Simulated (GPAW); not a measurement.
The system is Ag.

```xyz
1
Lattice="0.0000 2.0427 2.0427 2.0427 0.0000 2.0427 2.0427 2.0427 0.0000" Properties=species:S:1:pos:R:3 pbc="T T T"
Ag    0.0000    0.0000    0.0000
```

- Program: GPAW 26.7.0
- Task: relaxation of cell and atoms
- Functional: PBEsol
- Dispersion: D4
- Potentials or basis: PAW data sets generated in the run's folder for this functional
- Cutoff: 600 eV
- Basis: pw
- k mesh: 11 × 11 × 11
- Occupations: fermi-dirac, width 0.05 eV
- Spin: no spin polarisation

At the start: pressure -5.8 GPa; volume 17.05 Å³/atom.

How do energy, volume and symmetry change on relaxing?

Over 4 steps the energy falls by 16.2 meV/atom and the volume is 16.21 Å³/atom (-4.9 %); space group Fm-3m (No. 225, to 0.05 Å).

Step by step:
| step | energy change (eV) | largest force (eV/Å) | pressure (GPa) | volume (Å³) |
| --- | --- | --- | --- | --- |
| 1 | 0.0000 | 0.0000 | -5.78 | 17.05 |
| 2 | -0.0124 | 0.0000 | -2.97 | 16.60 |
| 3 | -0.0162 | 0.0000 | 0.33 | 16.17 |
| 4 | -0.0162 | 0.0000 | -0.01 | 16.21 |

Final structure:
```
CELL_PARAMETERS angstrom
0.00000 2.00888 2.00888
2.00888 0.00000 2.00888
2.00888 2.00888 0.00000
ATOMIC_POSITIONS crystal
Ag 0.00000 0.00000 0.00000
```

Caveat: the real-space grid changes only in steps as the cell moves; pairwise dispersion overbinds metals, which lowers pressure and volume.

The PBEsol+D4 cell relaxation behind this took 44 s of wall time on one thread of Arm Neoverse V2. The host was shared with other jobs, which can slow a run.
